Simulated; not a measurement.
## Guessed and relaxed cells of Sr3SnO

The cell of Sr3SnO is invented: random cell by space group and Wyckoff sites (P6/mmm, No. 191). Lengths were set from tabulated atomic sizes, so they are only a guess.

POSCAR.start

```
Sr Sn O
1.0
     5.70925    0.00000    0.00000
    -2.85463    4.94436    0.00000
     0.00000    0.00000    5.49601
Sr Sn O
3 1 1
Direct
  0.50000 0.00000 0.00000
  0.00000 0.50000 0.00000
  0.50000 0.50000 0.00000
  0.00000 0.00000 0.00000
  0.00000 0.00000 0.50000
```

Method: DFT PBE, scalar-relativistic, plane waves, PAW. Cutoff 420 eV, Gaussian smearing, Γ-centred meshes. Cell and atoms relax first on a coarse mesh and then on a finer one. In between, the cell is made exact in the group found at 0.06 Å. In metals the finer mesh still leaves noise of several meV/atom or more. The steps can't lower the symmetry of their start. No spin polarisation.

POSCAR.end

```
Sr Sn O
1.0
     7.61641    0.00000    0.00000
    -3.80821    6.59601    0.00000
     0.00000    0.00000    4.21821
Sr Sn O
3 1 1
Direct
  0.50000 0.00000 0.00000
  0.00000 0.50000 0.00000
  0.50000 0.50000 0.00000
  0.00000 0.00000 0.00000
  0.00000 0.00000 0.50000
```

The symmetry stays P6/mmm (No. 191). The volume per atom grows by 36.6 %, from 31.0 to 42.4 Å³. The shortest distance goes from 2.75 Å (Sn–O) to 2.11 Å (Sn–O). The ratio c/a of the conventional cell changes by a factor of 0.58. The energy falls by about 1.7 eV/atom (the start's value is from the coarse mesh).

For Sr3SnO, the volume per atom is 42.38 Å³ and the density is 3.12 g/cm³. The formation energy is −0.07 eV/atom and the gap on the 6×6×10 mesh of the 5-atom cell is 0 eV (a metal).

Formation energies are uncorrected and refer to the elements' standard structures at the same level (O₂ as a molecule). The references include grey tin.

The last run used Gaussian smearing of 0.10 eV. The cell is a metal run without spin; a magnetic state may lie lower. A structure relaxed within its symmetry needn't be a true minimum. In all, the 3 runs took 84 s on 1 thread of Intel(R) Xeon(R) 6975P-C (Granite Rapids), on a shared host. Another cell of Sr3SnO relaxed alike, in Pm-3m (a cell as deposited in COD), lies 1.44 eV/atom lower, so this cell isn't the stable form at this level.
